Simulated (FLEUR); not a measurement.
# Ag (Im-3m) in FLEUR: a series of runs, part 2 of 2

FLEUR MaX-R8.1 (later development tree). Earlier steps stand in the parts before.

## Step 4: Equation of state, LDA, 17.43 Å³/atom (volume scaled by 0.96)

inp.xml

```xml
<?xml version="1.0" encoding="UTF-8" standalone="no"?>
<fleurInput fleurInputVersion="0.39">
   <comment>
      Ag                                                                                                  
   </comment>
   <calculationSetup>
      <cutoffs Kmax="4.1" Gmax="12.7" GmaxXC="12.7" numbands="0"/>
      <scfLoop itmax="60" minDistance="0.00001" maxIterBroyd="15" imix="Anderson" alpha="0.05" precondParam="0.0" spinf="2.0" sdNocoIR="T"/>
      <coreElectrons ctail="T" frcor="F" kcrel="0" coretail_lmax="0"/>
      <xcFunctional name="vwn" relativisticCorrections="F"/>
      <magnetism jspins="1"/>
      <soc l_soc="F" theta="0.0" phi="0.0" spav="F"/>
      <expertModes spex="0" secvar="F"/>
      <geometryOptimization l_f="F" forcealpha="1.0" forcemix="BFGS" epsdisp="0.00001" epsforce="0.00001"/>
      <ldaU l_linMix="F" mixParam="0.05" spinf="1.0"/>
   </calculationSetup>
   <cell>
      <bzIntegration valenceElectrons="19.0" mode="hist" fermiSmearingEnergy="0.00183747">
         <kPointListSelection listName="default-1"/>
         <!-- k-points included here -->
         <xi:include xmlns:xi="http://www.w3.org/2001/XInclude" href="kpts.xml"> </xi:include>
      </bzIntegration>
      <!-- symmetry operations included here -->
      <xi:include xmlns:xi="http://www.w3.org/2001/XInclude" href="sym.xml"> </xi:include>
      <bulkLattice scale="0.9864848297">
         <bravaisMatrix>
            <row-1>   -3.1287326170984882     3.1287326170984882     3.1287326170984882</row-1>
            <row-2>    3.1287326170984882    -3.1287326170984882     3.1287326170984882</row-2>
            <row-3>    3.1287326170984882     3.1287326170984882    -3.1287326170984882</row-3>
         </bravaisMatrix>
      </bulkLattice>
   </cell>
   <atomSpecies>
      <species name="Silver (Ag)" element="Ag" atomicNumber="47">
         <mtSphere radius="2.46" gridPoints="829" logIncrement="0.016"/>
         <atomicCutoffs lmax="10" lnonsphr="10"/>
         <electronConfig flipSpins="F">
            <coreConfig>(1s1/2) (2s1/2) (2p1/2) (2p3/2) (3s1/2) (3p1/2) (3p3/2) (3d3/2) (3d5/2)</coreConfig>
            <valenceConfig>(4s1/2) (4p1/2) (4p3/2) (5s1/2) (4d3/2) (4d5/2)</valenceConfig>
            <stateOccupation state="(5s1/2)" spinUp="0.500000" spinDown="0.500000"/>
         </electronConfig>
         <energyParameters s="5" p="5" d="4" f="4"/>
         <lo type="SCLO" l="0" n="4" eDeriv="0"/>
         <lo type="SCLO" l="1" n="4" eDeriv="0"/>
         <lo type="SCLO" l="1" n="4" eDeriv="1"/>
         <lo type="SCLO" l="2" n="4" eDeriv="2"/>
         <lo type="SCLO" l="3" n="4" eDeriv="2"/>
      </species>
   </atomSpecies>
   <atomGroups>
      <atomGroup species="Silver (Ag)">
         <relPos label="                   1">.0000000000 .0000000000 .0000000000</relPos>
         <force calculate="T" relaxXYZ="TTT"/>
      </atomGroup>
   </atomGroups>
   <output dos="F" band="F" slice="F">
      <checks vchk="F" cdinf="F"/>
      <bandDOS minEnergy="-.5*Htr" maxEnergy="0.5*Htr" sigma="0.015" storeEVData="T"/>
      <vacuumDOS vacdos="F" integ="F" star="F" nstars="0" locx1="0.0" locy1="0.0" locx2="0.0" locy2="0.0" nstm="0" tworkf="0.0"/>
      <unfoldingBand unfoldBand="F" supercellX="1" supercellY="1" supercellZ="1"/>
      <plotting iplot="0" polar="F">
         <plot TwoD="T" vec1="  1.0  0.0  0.0" vec2="  0.0  1.0  0.0" vec3="  0.0  0.0  1.0" zero="  0.0  0.0  0.0" file="plot"/>
      </plotting>
      <chargeDensitySlicing numkpt="0" minEigenval="0.0" maxEigenval="0.0" nnne="0" pallst="F"/>
      <specialOutput eonly="F"/>
      <moessbauerParams electricFieldGradient="T" isomerShift="T" coreHyperfine="T" valenceHyperfine="T"/>
      <magneticCircularDichroism mcd="F" energyLo="-10.0" energyUp="0.0"/>
   </output>
  <!-- We include the file relax.xml here to enable relaxations (see documentation) -->
  <xi:include xmlns:xi="http://www.w3.org/2001/XInclude" href="relax.xml"> <xi:fallback/> </xi:include>
</fleurInput>
```

The run is started by

```
> inpgen -f crystal.txt -profile fastHighL
> # inp.xml edited to the form shown
> fleur_MPI
```

Run time: 19 s. Hardware: 1 thread of Intel Xeon at 2.50GHz (Skylake/Cascade Lake), shared host; peak memory 0.08 GiB.

The run converged. Its results:

```yaml
Free_energy: -144559.4362 eV
Band_gap_on_the_k_mesh: none (metal or under the smearing width)
Valence_electrons_inside_the_program's_atomic_spheres: Ag 17.64 (radii Ag 2.46 bohr)
```

## Step 5: Equation of state, LDA, 18.15 Å³/atom

Edit inp.xml of step 4 so:

```diff
@@ -24,3 +24,3 @@
       <xi:include xmlns:xi="http://www.w3.org/2001/XInclude" href="sym.xml"> </xi:include>
-      <bulkLattice scale="0.9864848297">
+      <bulkLattice scale="1.0000000000">
          <bravaisMatrix>
```

The run is started by

```
> inpgen -f crystal.txt -profile fastHighL
> # inp.xml edited to the form shown
> fleur_MPI
```

Run time: 22 s. Hardware: 1 thread of Intel Xeon at 2.50GHz (Skylake/Cascade Lake), shared host; peak memory 0.08 GiB.

Results (log left out):

| Item | Value |
| --- | --- |
| Free energy | -144559.3903 eV |
| Band gap on the k mesh | none (metal or under the smearing width) |
| Valence electrons inside the program's atomic spheres | Ag 17.61 (radii Ag 2.46 bohr) |

## Step 6: Equation of state, LDA, 18.88 Å³/atom (volume scaled by 1.04)

Edit inp.xml of step 5 so:

```diff
@@ -24,3 +24,3 @@
       <xi:include xmlns:xi="http://www.w3.org/2001/XInclude" href="sym.xml"> </xi:include>
-      <bulkLattice scale="1.0000000000">
+      <bulkLattice scale="1.0131594038">
          <bravaisMatrix>
```

Potentials or basis: all-electron, FLAPW.

The run is started by

```
> inpgen -f crystal.txt -profile fastHighL
> # inp.xml edited to the form shown
> fleur_MPI
```

Wall time 25 s (1 thread of Intel Xeon at 2.50GHz (Skylake/Cascade Lake), shared host); peak memory 0.08 GiB.

The run converged. Its results:

```
Free energy                                           : -144559.3327 eV
Band gap on the k mesh                                : none (metal or under the smearing width)
Valence electrons inside the program's atomic spheres : Ag 17.58 (radii Ag 2.46 bohr)
```

## Step 7: Equation of state, LDA, 19.24 Å³/atom (volume scaled by 1.06)

Edit inp.xml of step 6 so:

```diff
@@ -24,3 +24,3 @@
       <xi:include xmlns:xi="http://www.w3.org/2001/XInclude" href="sym.xml"> </xi:include>
-      <bulkLattice scale="1.0131594038">
+      <bulkLattice scale="1.0196128224">
          <bravaisMatrix>
```

The run is started by

```
> inpgen -f crystal.txt -profile fastHighL
> # inp.xml edited to the form shown
> fleur_MPI
```

It took 22 s on 1 thread of Intel Xeon at 2.50GHz (Skylake/Cascade Lake), shared host; peak memory 0.08 GiB.

It converged, with:

```yaml
Free_energy: -144559.3003 eV
Band_gap_on_the_k_mesh: none (metal or under the smearing width)
Valence_electrons_inside_the_program's_atomic_spheres: Ag 17.57 (radii Ag 2.46 bohr)
```

## Step 8: Equation of state, LDA

No new run: the results of the series are fitted here.

Results:

```yaml
Equilibrium_volume: "16.12 Å³/atom (rough: see the caveat)"
Bulk_modulus: 135 GPa (rough)
```

Energy against volume, from the lowest point:
| volume (Å³/atom) | energy (meV/atom) |
| --- | --- |
| 17.065 | 0.00 |
| 17.428 | 17.07 |
| 18.154 | 63.00 |
| 18.880 | 120.66 |
| 19.243 | 153.04 |

Caveat: the minimum lies near or beyond the end of the volumes run.
